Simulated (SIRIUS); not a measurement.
TiAu:

```
Au Ti
1.0
     3.25400    0.00000    0.00000
     0.00000    3.25400    0.00000
     0.00000    0.00000    3.25400
Au Ti
1 1
Direct
  0.00000 0.00000 0.00000
  0.50000 0.50000 0.50000
```

Measurements of this composition are mostly on another form, of space group No. 51.

```yaml
Program: SIRIUS 7.12.0
Task: single point
Functional: PBE
Potentials_or_basis: all-electron FP-LAPW
Cutoff: 183 eV
Basis: apw+lo standard
k_mesh: 8 × 8 × 8
Occupations: fermi-dirac, width 0.05 eV
Spin: no spin polarisation
```

On this cell: largest force zero by symmetry; band gap on the k mesh none (metal or under the smearing width).

The same run follows on a disturbed copy (atoms moved at random):

```
Au Ti
1.0
     3.25400    0.00000    0.00000
     0.00000    3.25400    0.00000
     0.00000    0.00000    3.25400
Au Ti
1 1
Direct
  0.00425 0.98622 0.00739
  0.50773 0.50290 0.50176
```

Problem. What does the disturbed cell give?

Solution. The energy (extrapolated to zero smearing) moves by +2.3 meV/atom; largest force 0.160 eV/Å; band gap on the k mesh none (metal or under the smearing width).

Forces on the atoms (eV/Å):
```
Au   0.032  0.148 -0.051
Ti  -0.032 -0.148  0.051
```

Of two timed runs behind this (PBE single point; inputs of 2 atoms), the shorter took 87 s of wall time and the longer 5 min, on one thread of Arm Neoverse V2. The hosts were shared with other jobs, which can slow a run.
